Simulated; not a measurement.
## SF6: Field gradients at the nuclei

The cell is a computed structure from the Materials Project (it need not be an observed phase).

```
S F
1.0
     8.10489    0.00000    0.00000
    -4.05244    7.01904    0.00000
     0.00000    0.00000    4.61275
S F
3 18
Direct
  0.66667 0.33333 0.94663
  0.33333 0.66667 0.05337
  0.00000 0.00000 0.50000
  0.24154 0.75846 0.85592
  0.24154 0.48308 0.85592
  0.51692 0.75846 0.85592
  0.09175 0.90825 0.30257
  0.09175 0.18350 0.30257
  0.81650 0.90825 0.30257
  0.18350 0.09175 0.69743
  0.90825 0.81650 0.69743
  0.90825 0.09175 0.69743
  0.42508 0.57492 0.25104
  0.42508 0.85016 0.25104
  0.14984 0.57492 0.25104
  0.85016 0.42508 0.74896
  0.57492 0.14984 0.74896
  0.57492 0.42508 0.74896
  0.75846 0.24154 0.14408
  0.75846 0.51692 0.14408
  0.48308 0.24154 0.14408
```

Atoms are numbered from 1 in the order listed; like atoms form one site, named after its first atom.

Computed with an electronic-structure code: DFT, PBE, plane waves and PAW, scalar-relativistic, 420 eV cutoff, Γ-centred 4×4×5 k-points, Fermi–Dirac smearing 0.02 eV.

Conventions: |V_zz| ≥ |V_yy| ≥ |V_xx|, η = (V_xx − V_yy)/V_zz, C_Q = eQV_zz/h. Directions are in the Cartesian axes of the cell vectors above, for the atom listed; none is given where the gradient is under 0.02 or η is above 0.95.

Question: Give the quadrupolar parameters of the distinct sites.

Answer: 

| site | first atom | first shell | V_zz (10²¹ V/m²) | η | direction of V_zz (x, y, z) |
| --- | --- | --- | --- | --- | --- |
| S | 1 | 6 F at 1.58 Å | <0.005 | – | – |
| F4 | 4 | 1 S at 1.58 Å | 28.0 | 0.00 | 0.71 -0.41 0.58 |
| F7 | 7 | 1 S at 1.58 Å | 27.9 | 0.00 | 0.71 -0.41 -0.58 |

At F4 and F7 V_zz points along its bond to S (within 1°) in each case.

At this cell the PBE pressure is 5 GPa, so with PBE the cell would grow if it were relaxed. The entry's cell may itself be off. The largest force is 0.5 eV/Å, so the atoms aren't at the calculated equilibrium and relaxing them would move these values.

Hardware: 1 thread of Arm Neoverse V2 (aarch64; 8 cores open to the job, memory cap 2.5 GiB, no GPU), a shared host with a load of 0.4 a core. Wall time 29 s, CPU time 29 s, peak memory 0.61 GiB.
